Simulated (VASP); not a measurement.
Here is a VASP 6.6.1 calculation.

INCAR

```
ALGO = Normal
EDIFF = 1E-7
ENCUT = 520
GGA = PS
ISIF = 2
ISMEAR = -1
ISPIN = 2
LASPH = True
LCHARG = False
LMAXMIX = 6
LORBIT = 11
LREAL = False
LWAVE = False
MAGMOM = 7 0
NBANDS = 22
NELM = 150
PREC = Accurate
SIGMA = 0.05
```

The input KPOINTS:

```
k-points
0
Gamma
  9 9 9
```

File POSCAR:

```
EuO
1.0
    0.0000000000      2.5719500000      2.5719500000
    2.5719500000      0.0000000000      2.5719500000
    2.5719500000      2.5719500000      0.0000000000
Eu O
1 1
Direct
    0.0000000000      0.0000000000      0.0000000000
    0.5000000000      0.5000000000      0.5000000000
```

Potentials or basis: VASP PAW PBE potentials, release 64 (Eu, O).

Launch:

```bash
$ cat potpaw_PBE.64/Eu/POTCAR potpaw_PBE.64/O/POTCAR > POTCAR
$ mpirun -np 1 vasp_std > vasp.out
```

(1) Predict the band gap on the k mesh.

(2) What does it give for the pressure?

Results:

(1) none (metal or under the smearing width).

(2) -9.5 GPa.

Caveat: the PAW data sets were made with another functional, which shifts forces and pressure a little; spin-orbit coupling is left out, which moves the levels of the heavy elements; a cell with one magnetic atom can't hold antiferromagnetic order, which such compounds often take; without U or exact exchange the f levels are misplaced, which can close gaps and shift moments and volumes.

The gap isn't set beside the measured one, since this odd mesh misses points on the zone boundary.

The PBEsol single point behind this (2 atoms in its input) took 63 s of wall time on one MPI rank of Intel Xeon 6975P-C (Granite Rapids). The host was shared, so the time is rough.
